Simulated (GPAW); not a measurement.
Runs of GPAW 26.7.0 on MnPt3. The structure is cubic, space group Pm-3m (No. 221). The conventional cell has a = 3.900 Å, b = 3.900 Å, c = 3.900 Å, α = 90.00°, β = 90.00°, γ = 90.00°. Pt (site symmetry 4/mmm) is surrounded by 8 Pt at 2.76 Å and 4 Mn at 2.76 Å. Around Mn (site symmetry m-3m) lie 12 Pt at 2.76 Å. 

```csv
U,gap on the mesh (eV),pressure (GPa),moment (μB)
Pt d U = 4 eV,none,(a),5.14
Pt d U = 8 eV,none,2.5,5.76
Pt d U = 1 eV,none,3.7,4.35
Pt d U = 6 eV,none,2.1,5.44
Pt d U = 3 eV,none,(b),5.03
```

Alike in all rows: task single point; level PBE+U; potentials or basis GPAW PAW data sets (gpaw-data 1.2.1), pw; spin collinear, ferromagnetic start; cell as given; k mesh 7 × 7 × 7; cutoff (eV) 600; smearing fermi-dirac 0.05 eV.

Fill in the values left out.

(a) 2.3; (b) 2.8.

Caveats: the U is typed as a test and isn't derived for this compound.

A k mesh can miss the band edges, and the runs leave out spin-orbit coupling on Pt.

A gap of «none» marks a metal or a gap under the smearing width.

Time and hardware: 5 timed runs behind this (PBE+U single point; inputs of 4 atoms) needed 1.9 to 2.4 min of wall time each (median 2.2 min), on one thread of Arm Neoverse V2. The hosts were shared with other jobs.
